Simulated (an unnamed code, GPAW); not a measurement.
ZnCdSe₂: GLLB-SC, run from Python

These are simulated results from GPAW 26.7.0, not measurements. The cell began as a database structure and was relaxed with r2SCAN in plane waves (unnamed code). It may be hypothetical. All runs are without spin polarisation.

It is trigonal, P3m1 (No. 156); conventional cell a = 4.154 Å, c = 6.882 Å, 25.72 Å³ an atom. Zn is surrounded by 4 Se at 2.45–2.51 Å; Cd is surrounded by 4 Se at 2.61–2.65 Å; Se is surrounded by 3 Zn at 2.51 Å and 1 Cd at 2.65 Å; Se is surrounded by 1 Zn at 2.45 Å and 3 Cd at 2.61 Å.

GLLB-SC is a model potential. Its fundamental gap is the Kohn-Sham gap plus a derivative discontinuity, which the script evaluates at the band edges among the listed k points. Its total energy isn't variational and serves nothing here.

The script, run.py:

```python
import json
from ase import Atoms
from gpaw import GPAW, PW, FermiDirac

atoms = Atoms(['Zn', 'Cd', 'Se', 'Se'],
              cell=[[4.15434248, 0.0, 0.0], [-2.07717124, 3.59776613, 0.0], [0.0, 0.0, 6.88218469]],
              scaled_positions=[[0.0, 0.0, 0.00062197], [0.666666667, 0.333333333, 0.493634093], [0.666666667, 0.333333333, 0.109162401], [0.0, 0.0, 0.644581536]],
              pbc=True)
calc = GPAW(mode=PW(400), xc='GLLBSC', kpts={'size': (6, 6, 4), 'gamma': True},
            occupations=FermiDirac(0.02), maxiter=100, legacy_gpaw=True, txt='gpaw.txt')
atoms.calc = calc
res = {'energy': atoms.get_potential_energy(force_consistent=True)}
res['electrons'] = calc.get_number_of_electrons()
res['k'] = calc.get_ibz_k_points().tolist()
res['levels'] = [calc.get_eigenvalues(kpt=i).tolist() for i in range(len(res['k']))]
points = [[0.0, 0.0, 0.0], [0.5, 0.0, 0.0], [0.333333, 0.333333, 0.0], [0.0, 0.0, 0.5], [0.5, 0.0, 0.5], [0.333333, 0.333333, 0.5]]
bands = calc.fixed_density(kpts=points, symmetry='off', nbands=round(res['electrons']) // 2 + 6, convergence={'bands': -2}, txt='bands.txt')
res['points'] = [bands.get_eigenvalues(kpt=i).tolist() for i in range(len(points))]
homo, lumo = bands.get_homo_lumo()
potential = calc.hamiltonian.xc.response.calculate_discontinuity_potential(homo, lumo)
res['discontinuity'] = bands.hamiltonian.xc.response.calculate_discontinuity(potential)
json.dump(res, open('results.json', 'w'))
print('free energy (eV):', round(res['energy'], 5))
```

Command: `python run.py`.

The log gpaw.txt, trimmed of paths, versions and times, then the last line on the terminal. An iter line gives the energy in eV and the logarithms of the changes of orbitals (plane waves alone) and density (c: converged):

```
___ ___ ___ _ _ _
 |   |   |_  | | | |

 | | | | | . | | | |

 |__ |  _|___|_____|  26.7.0
 |___|_|

Input parameters:
  kpts: {gamma: True,
         size: (6, 6, 4)}
  maxiter: 100
  mode: {ecut: 400.0,
         name: pw}
  occupations: {fixmagmom: False,
                name: fermi-dirac,
                width: 0.02}
  xc: GLLBSC

System changes: positions, numbers, cell, pbc, initial_charges, initial_magmoms

Initialize ...

species:
  Zn:
    name:    Zinc
    Z:       30.0
    valence: 12
    core:    18
    charge:  0.0  # [|e|]
    compensation charges:
      type: gauss
      rc: 0.37  # [Å]
      lmax: 2
    cutoffs:
      filter: 2.14  # [Å]
      core: 2.23  # [Å]
    projectors
    | kind |    occ | energy [eV] | rcut [Å] |

    |------|--------|-------------|----------|

    |   4s |  2.000 |      -8.797 |    1.286 |

    |   4p |  0.000 |      -3.452 |    1.270 |

    |   3d | 10.000 |     -13.837 |    1.180 |

    |    s |        |      18.415 |    1.286 |

    |    p |        |      23.759 |    1.270 |

    |    d |        |      13.374 |    1.180 |

    Using partial waves for Zn as LCAO basis

  Cd:
    name:    Cadmium
    Z:       48.0
    valence: 12
    core:    36
    charge:  0.0  # [|e|]
    compensation charges:
      type: gauss
      rc: 0.38  # [Å]
      lmax: 2
    cutoffs:
      filter: 2.12  # [Å]
      core: 2.62  # [Å]
    projectors
    | kind |    occ | energy [eV] | rcut [Å] |

    |------|--------|-------------|----------|

    |   5s |  2.000 |      -8.047 |    1.191 |

    |   5p |  0.000 |      -3.235 |    1.228 |

    |   4d | 10.000 |     -14.478 |    1.164 |

    |    s |        |      19.165 |    1.191 |

    |    p |        |      23.976 |    1.228 |

    |    d |        |      12.733 |    1.164 |

    Using partial waves for Cd as LCAO basis

  Se:
    name:    Selenium
    Z:       34.0
    valence: 6
    core:    28
    charge:  0.0  # [|e|]
    compensation charges:
      type: gauss
      rc: 0.27  # [Å]
      lmax: 2
    cutoffs:
      filter: 1.77  # [Å]
      core: 2.61  # [Å]
    projectors
    | kind |    occ | energy [eV] | rcut [Å] |

    |------|--------|-------------|----------|

    |   4s |  2.000 |     -19.929 |    0.847 |

    |   4p |  4.000 |      -9.440 |    1.005 |

    |    s |        |       7.282 |    0.847 |

    |    p |        |      17.771 |    1.005 |

    |    d |        |       0.000 |    0.847 |

    Using partial waves for Se as LCAO basis

Reference energy: -333039.691964  # eV

Spin-paired calculation

Convergence criteria:
 Maximum [total energy] change in last 3 cyles: 0.0005 eV / valence electron
 Maximum integral of absolute [dens]ity change: 0.0001 electrons / valence electron
 Maximum integral of absolute [eigenst]ate change: 4e-08 eV^2 / valence electron
 Maximum number of scf [iter]ations: 100
 (Square brackets indicate name in SCF output, whereas a 'c' in
 the SCF output indicates the quantity has converged.)

Symmetries present (total): 2

  ( 1  0  0)  (-1  0  0)
  ( 0  1  0)  ( 1  1  0)
  ( 0  0  1)  ( 0  0  1)

144 k-points: 6 x 6 x 4 Monkhorst-Pack grid + [1/12,1/12,1/8]
47 k-points in the irreducible part of the Brillouin zone
       k-points in crystal coordinates                weights
   0:     0.00000000    0.00000000    0.00000000          1/144
   1:     0.00000000    0.00000000    0.25000000          2/144
   2:     0.00000000    0.00000000    0.50000000          1/144
   3:     0.00000000    0.16666667   -0.25000000          2/144
   4:     0.00000000    0.16666667    0.00000000          2/144
   5:     0.00000000    0.16666667    0.25000000          2/144
   6:     0.00000000    0.16666667    0.50000000          2/144
   7:     0.00000000    0.33333333   -0.25000000          2/144
   8:     0.00000000    0.33333333    0.00000000          2/144
   9:     0.00000000    0.33333333    0.25000000          2/144
          ...
  46:     0.50000000    0.50000000    0.50000000          2/144

Wave functions: Plane wave expansion
  Cutoff energy: 400.000 eV
  Number of coefficients (min, max): 1857, 1906
  Pulay-stress correction: 0.000000 eV/Ang^3 (de/decut=0.000000)
  Using FFTW library
  ScaLapack parameters: grid=1x1, blocksize=None
  Wavefunction extrapolation:
    Improved wavefunction reuse through dual PAW basis

Occupation numbers: Fermi-Dirac:
  width: 0.0200  # eV

Eigensolver
   Davidson(niter=2)

Densities:
  Coarse grid: 20*20*32 grid
  Fine grid: 40*40*64 grid
  Total Charge: 0.000000

Density mixing:
  Method: separate
  Backend: msr1
  Linear mixing parameter: 0.05
  old densities: 10
  Width of damping distribution: 1.1
  Damping of long wavelength oscillations: 20

Hamiltonian:
  XC and Coulomb potentials evaluated on a 40*40*64 grid
  Using the GLLBSC Exchange-Correlation functional
  External potential:
    NoExternalPotential

XC parameters: GLLBSC functional being used consists of
  -----------------------------------------------------------------------
  | Weight | Module     | Description                                   |

  -----------------------------------------------------------------------
  |  1.000 | SCREENING  | GGA_X_PBE_SOL with 2 nearest neighbor stencil |

  |  1.000 | RESPONSE   | eps=0.0500 eV                                 |

  |  1.000 | XC         | GGA_C_PBE_SOL with 2 nearest neighbor stencil |

  -----------------------------------------------------------------------

Total number of cores used: 1

Number of atoms: 4
Number of atomic orbitals: 26
Number of bands in calculation: 26
Number of valence electrons: 36
Bands to converge: occupied

... initialized

Initializing position-dependent things.

Density initialized from atomic densities
Creating initial wave functions:
  26 bands from LCAO basis set
Positions:
   0 Zn     0.000000    0.000000    0.004281    ( 0.0000,  0.0000,  0.0000)
   1 Cd     2.077171    1.199255    3.397281    ( 0.0000,  0.0000,  0.0000)
   2 Se     2.077171    1.199255    0.751276    ( 0.0000,  0.0000,  0.0000)
   3 Se     0.000000    0.000000    4.436129    ( 0.0000,  0.0000,  0.0000)

Unit cell:
           periodic     x           y           z      points  spacing
  1. axis:    yes    4.154342    0.000000    0.000000    20     0.1799
  2. axis:    yes   -2.077171    3.597766    0.000000    20     0.1799
  3. axis:    yes    0.000000    0.000000    6.882185    32     0.2151

  Lengths:   4.154342   4.154342   6.882185
  Angles:   90.000000  90.000000 120.000000

Effective grid spacing dv^(1/3) = 0.2003

iter:   1   -13.552142
iter:   2   -13.822078   -0.94  -1.22
iter:   3   -12.990326   -2.08  -1.12
iter:   4   -12.188198   -1.90  -1.38
iter:   5   -12.139519   -2.54  -1.58
iter:   6   -12.078419   -3.49  -1.80
iter:   7   -12.144757   -3.64  -1.72
iter:   8   -12.158512   -4.55  -1.84
iter:   9   -12.192103   -3.86  -1.90
iter:  10   -12.346435   -3.02  -1.95
iter:  11   -12.352699   -4.36  -2.59
iter:  12   -12.372532   -4.31  -2.89
iter:  13   -12.372411   -5.21  -3.19
iter:  14   -12.373058c  -5.95  -4.10c
iter:  15   -12.372279c  -6.97  -4.38c
iter:  16   -12.371811c  -7.61c -4.52c

Converged after 16 iterations.

Energy contributions relative to reference atoms: (reference = -333039.691964)

Kinetic:       +116.783666
Potential:     -107.147146
External:        +0.000000
XC:             -22.765175
Entropy (-ST):   -0.000000
Local:           +0.756844
SIC:             +0.000000
--------------------------
Free energy:    -12.371811
Extrapolated:   -12.371811

GLLBSC response reference energy: 2.39691 eV (from HOMO)

Showing only first 2 kpts
 Kpt  Band  Eigenvalues  Occupancy
  0    16      2.39687    2.00000
  0    17      2.39687    2.00000
  0    18      3.48338    0.00000
  0    19      4.98169    0.00000

  1    16      2.29331    2.00000
  1    17      2.29331    2.00000
  1    18      4.35684    0.00000
  1    19      5.19420    0.00000

Fermi level: 3.08224

Gap: 1.087 eV
Transition (v -> c):
  (s=0, k=0, n=17, [0.00, 0.00, 0.00]) -> (s=0, k=0, n=18, [0.00, 0.00, 0.00])
No difference between direct/indirect transitions

free energy (eV): -12.37181
```

The gap in the log is over the mesh alone; results.json adds the listed points. GLLB-SC gives a gap of 1.55 eV (1.087 eV Kohn-Sham over the listed points plus 0.462 eV discontinuity). On the same cell, plane-wave PBE (unnamed code, 12×12×4 k points and the special points) gives a gap of 0.72 eV and r2SCAN a gap of 1.24 eV; on shared hosts these took about 26 and 65 core-seconds on the 4-atom cell. Semilocal gaps usually lie below measured ones.

The runs are scalar-relativistic, without spin-orbit coupling.
